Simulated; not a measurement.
Crystal: WO3.

```
W O
1.0
     7.29800    0.00000    0.00000
    -3.64900    6.32025    0.00000
     0.00000    0.00000    3.89900
W O
3 9
Cartesian
  -1.8245 3.1601 0.0000
  1.8245 3.1601 0.0000
  3.6490 0.0000 0.0000
  2.3208 1.3399 0.0000
  -1.3282 4.9804 0.0000
  3.6490 3.6405 0.0000
  1.3282 4.9804 0.0000
  4.9772 1.3399 0.0000
  0.0000 2.6798 0.0000
  -1.8245 3.1601 1.9495
  1.8245 3.1601 1.9495
  3.6490 0.0000 1.9495
```

* Program: an electronic-structure code
* Task: relaxation of cell and atoms
* Functional: revPBE
* Potentials or basis: built-in PAW
* Cutoff: 420 eV (not typed: the program's choice for these potentials)
* k mesh: 3 × 3 × 5
* Occupations: fermi-dirac, width 0.05 eV
* Spin: no spin polarisation

At the start: volume 14.99 Å³/atom.

Question: How do energy, volume and symmetry change on relaxing?

Answer: It ends after 6 steps and the volume is 15.46 Å³/atom (+3.1 %); space group P6/mmm (No. 191, to 0.05 Å).

The path:
```csv
step,energy change (eV),largest force (eV/Å),volume (Å³)
1,0.0000,0.1779,179.84
2,-0.3058,0.0978,185.88
3,-0.3127,0.0024,185.24
4,-0.3388,0.0027,185.24
5,-0.3384,0.0014,185.46
6,-0.3391,0.0014,185.46
```

Final structure:
```
CELL_PARAMETERS angstrom
7.46829 0.00000 0.00000
-3.73414 6.46773 0.00000
0.00000 0.00000 3.83956
ATOMIC_POSITIONS crystal
W 0.00000 0.50000 0.00000
W 0.50000 0.50000 0.00000
W 0.50000 0.00000 0.00000
O 0.42898 0.21449 0.00000
O 0.21449 0.78551 0.00000
O 0.78551 0.57102 0.00000
O 0.57102 0.78551 0.00000
O 0.78551 0.21449 0.00000
O 0.21449 0.42898 0.00000
O 0.00000 0.50000 0.50000
O 0.50000 0.50000 0.50000
O 0.50000 0.00000 0.50000
```

Caveat: the plane-wave basis is chosen anew once the cell has moved, so the energies of steps on either side of that aren't comparable; the pressure holds a Pulay correction of +0.5 GPa for the finite cutoff; the PAW data sets come from PBE, with cores solved anew for the run's functional, which leaves a small shift of forces and pressure.

Time and hardware: a run of the revPBE cell relaxation behind this (12 atoms in its input) took 13 s (wall time) on 4 threads of Arm Neoverse V2, with a peak memory of 0.58 GiB. Launch command: `dft run input.yaml --threads 4 --pin off --max-ram 11264MiB --backend cpu --events-out ev --progress --plain --runs-dir out`. The host was shared, so the time is rough. The program was a development build.
